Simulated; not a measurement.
Electric field gradients in KLaGeSe4

The cell is a Materials Project structure (computed, not necessarily an observed phase), atoms as given.

Space group P2_1 (No. 4); a = 6.9997, b = 7.1258, c = 9.2011 Å, β = 107.64°.

| site | Wyckoff | site symmetry | x | y | z |
| --- | --- | --- | --- | --- | --- |
| K | 2a | 1 | 0.7420 | 0.4917 | 0.9366 |
| La | 2a | 1 | 0.7669 | 0.5029 | 0.4459 |
| Ge | 2a | 1 | 0.2174 | 0.4709 | 0.3172 |
| Se7 | 2a | 1 | 0.5817 | 0.9177 | 0.4254 |
| Se9 | 2a | 1 | 0.0126 | 0.7448 | 0.2836 |
| Se11 | 2a | 1 | 0.0289 | 0.7279 | 0.7305 |
| Se13 | 2a | 1 | 0.4179 | 0.4674 | 0.1532 |

One atom of each set is listed.

The numbers come from a DFT calculation (r2SCAN, plane waves and PAW, scalar-relativistic, 500 eV cutoff, Γ-centred 4×4×3 k-points, Fermi–Dirac smearing 0.02 eV).

V_zz is the principal component of the electric field gradient with the largest magnitude, η = (V_xx − V_yy)/V_zz and C_Q = eQV_zz/h.

³⁹K: I = 3/2, Q = 60.30 mb; La-139: I = 7/2, Q = 206.0 mb; Ge-73: I = 9/2, Q = -196.0 mb. Q values from Pyykkö, Mol. Phys. 116, 1328 (2018).

Problem. What field gradients does the calculation give at each kind of site?

Solution. 

```
site  atoms                               first shell  V_xx, V_yy, V_zz (10²¹ V/m²)     η  C_Q (MHz)
   K      2                       8 Se at 3.45–3.92 Å            -0.26, -0.53, 0.80  0.34       1.16
  La      2                       7 Se at 3.05–3.21 Å             1.52, 4.40, -5.92  0.49      -29.5
  Ge      2                       4 Se at 2.35–2.39 Å             0.42, 1.77, -2.18  0.62       10.3
 Se7      2  1 Ge at 2.39 Å; also 2 La at 3.08–3.21 Å          -13.05, -18.13, 31.2  0.16          –
 Se9      2  1 Ge at 2.39 Å; also 2 La at 3.10–3.12 Å          -15.39, -16.97, 32.4  0.05          –
Se11      2  1 Ge at 2.39 Å; also 2 La at 3.14–3.15 Å          -14.61, -16.37, 31.0  0.06          –
Se13      2       1 Ge at 2.35 Å; also 1 La at 3.05 Å           -16.42, -20.4, 36.9  0.11          –
```

At Se7, Se9, Se11 and Se13 V_zz points along its bond to Ge (within 5°) in each case.

Se has no stable isotope with a ground-state quadrupole moment in the table, so no C_Q is given.

The largest force is 0.3 eV/Å, so the atoms aren't at the calculated equilibrium and relaxing them would move these values. Without spin–orbit coupling (the program notes it for La) the gradients can shift by some per cent, and by up to a factor of two, as the program warns.

Run time: the run behind this (14 atoms in its input) needed 4.6 min of wall time on one thread of Arm Neoverse V2. Launch command: `dft run input.yaml --threads 1 --pin off --max-ram 2560MiB --backend cpu --events-out ev --progress --plain --runs-dir out`. The host was shared, so the time is rough. The program was a development build.
